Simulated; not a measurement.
Ac:

```
Ac
1.0
     0.00000    2.65550    2.65550
     2.65550    0.00000    2.65550
     2.65550    2.65550    0.00000
Ac
1
Direct
  0.00000 0.00000 0.00000
```

Base run:

```yaml
Program: an electronic-structure code
Functional: revPBE
Potentials_or_basis: built-in PAW earlier set
Cutoff: "590 eV (not typed: the program's choice for these potentials)"
k_mesh: 9 × 9 × 9
Occupations: fermi-dirac, width 0.05 eV
Spin: no spin polarisation
```

Its results: band gap on the k mesh none (metal or under the smearing width); pressure 7.1 GPa.

The run is repeated on the same cell with these changes: functional from revPBE to PBEsol. What comes out?

Band gap on the k mesh none (metal or under the smearing width); pressure 3.8 GPa.

PBEsol binds more tightly than revPBE, so the same cell stands under less pressure.

Caveats: spin-orbit coupling is left out, which moves the levels of the heavy elements; the PAW data sets come from PBE, with cores solved anew for the run's functional, which leaves a small shift of forces and pressure.

Wall-clock times: revPBE band structure, 1 s; PBEsol band structure, 1.3 s. They ran on 2 threads of AMD EPYC 9R45 (Zen 5). Each time covers all that its run computed. The hosts were shared, and the program was a development build.
